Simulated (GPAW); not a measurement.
Runs of GPAW 26.7.0 on SiO2. The structure is tetragonal, space group P4_2/mnm (No. 136). The conventional cell has a = 4.233 Å, b = 4.233 Å, c = 2.693 Å, α = 90.00°, β = 90.00°, γ = 90.00°. Si (site symmetry mmm) is surrounded by 6 O at 1.78 to 1.84 Å. Around O (site symmetry m2m) lie 3 Si at 1.78 to 1.84 Å. The cell comes from a database or a generator and needn't be the stable form of this composition.

| task | level | potentials or basis | cell | k mesh | cutoff (eV) | smearing | ranks | maxiter | optimizer | fmax | max steps | gap on the mesh (eV) | pressure (GPa) | relaxed volume (Å³/atom) | largest force (eV/Å) |
| --- | --- | --- | --- | --- | --- | --- | --- | --- | --- | --- | --- | --- | --- | --- | --- |
| relaxation of cell and atoms | PBEsol | PAW data sets generated in the run's folder for this functional, pw | relaxed | 5 × 5 × 7 | 800 | fermi-dirac 0.05 eV | - | 150 | BFGS | 0.02 eV/Å | 60 | 5.16 | 0.1 | (d) | 0.01 |
| dielectric tensor | LDA | the program's PAW data sets (release 1.2.1) made for this functional, pw | as given | 5 × 5 × 8 | 600 | fermi-dirac 0.001 eV | - | 150 | - | - | - | 5.03 | - | - | - |
| single point | LDA | the program's PAW data sets (release 1.2.1) made for this functional, pw | as given | 5 × 5 × 8 | 600 | fermi-dirac 0.05 eV | - | 120 | - | - | - | 5.03 | -18.0 | - | 0.04 |
| relaxation of cell and atoms | PBEsol+D4 | PAW data sets generated in the run's folder for this functional, pw | relaxed | 5 × 5 × 7 | 800 | fermi-dirac 0.05 eV | - | 150 | BFGS | 0.02 eV/Å | 60 | 5.31 | 0.1 | (b) | 0.02 |
| relaxation of cell and atoms | PBEsol+D3(BJ)+ATM | PAW data sets generated in the run's folder for this functional, pw | relaxed | 5 × 5 × 7 | 800 | fermi-dirac 0.05 eV | - | 150 | BFGS | 0.02 eV/Å | 60 | 5.32 | 0.1 | 7.87 | 0.02 |
| relaxation of cell and atoms | PBEsol+D3 | PAW data sets generated in the run's folder for this functional, pw | relaxed | 5 × 5 × 7 | 800 | fermi-dirac 0.05 eV | - | 150 | BFGS | 0.02 eV/Å | 60 | (a) | 0.1 | (c) | 0.02 |
| relaxation of cell and atoms | PBEsol+D3(BJ) | PAW data sets generated in the run's folder for this functional, pw | relaxed | 5 × 5 × 7 | 800 | fermi-dirac 0.05 eV | - | 150 | BFGS | 0.02 eV/Å | 60 | 5.36 | 0.1 | 7.85 | 0.02 |

Alike in all rows: no spin polarisation.

Problem. Estimate the missing entries.

Solution. (a) 5.29; (b) 7.88; (c) 7.89; (d) 7.95.

Caveats: the real-space grid changes only in steps as the cell moves (some runs); the long-wavelength limit can be off by a per cent or two (some runs); the cutoff is short for stress and forces, so pressures can be off by a GPa or more (some runs); so large a pressure means that the cell lies far from this level's equilibrium, or that cutoff or potentials fall short (some runs).

A k mesh can miss the band edges.

Time and hardware: 7 timed runs behind this (inputs of 6 atoms) needed 66 s to 20 min of wall time each (median 10 min), on one thread of Intel Xeon at 2.5 GHz (Skylake/Cascade Lake). Of these: LDA single point, 66 s; PBEsol cell relaxation, 9.5 min; PBEsol+D3 cell relaxation, 9.7 min; PBEsol+D3(BJ) cell relaxation, 10 min; PBEsol+D4 cell relaxation, 11 min. This isn't a like-for-like benchmark. The hosts were shared with other jobs.
